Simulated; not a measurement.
Property card for ScAl₂

Theory: DFT PBE, scalar-relativistic, plane waves, PAW.

Settings: cutoff 420 eV, Γ-centred mesh 16×16×16 on the computed 3-atom cell, Gaussian smearing of 0.10 eV; no spin polarisation.

The structure is relaxed at this level of theory with its symmetry kept, and needn't be the ground state of this composition.

```yaml
crystal:
  lattice:
    - [0.00000, 2.23726, 5.56673]
    - [2.23593, 0.00000, 5.56673]
    - [2.23593, 2.23726, 0.00000]
  atoms:
    - { symbol: Sc, position: [0.00000, 0.00000, 0.00000] }
    - { symbol: Al, position: [0.32278, 0.32278, 0.67722] }
    - { symbol: Al, position: [0.67722, 0.67722, 0.32278] }
```

(1) Formation energy from the elements' standard states (uncorrected)?

(2) Kohn–Sham band gap?

(3) Density of states at the Fermi level?

(4) Orbital (Löwdin) character within 0.5 eV of the Fermi level?

(5) Bader charge by site (e)?

## Answers

(1) -0.254 eV/atom.

(2) none (metal).

(3) 2.6 states/eV per cell.

(4) Sc 3d 55 %, Al 3p 30 %, Al 3s 8 %.

(5) Sc (1 in the cell) 1.09, Al (2 in the cell) -0.54.

Another cell of ScAl2 relaxed alike, in Fd-3m, lies 229 meV/atom lower, so this cell isn't the stable form at this level.

The cell was found from a structure generator's guess, not taken from experiment. Löwdin shares on free-atom orbitals overweight diffuse shells.

Wall times, where recorded: PBE single point (3 atoms), 46 s; PBE cell relaxation (2 runs, 3 to 6 atoms), 14 to 88 s each. They ran on one thread of Intel Xeon 6975P-C (Granite Rapids). The times give a sense of scale, and aren't a controlled comparison. The hosts were shared, and the program was a development build.
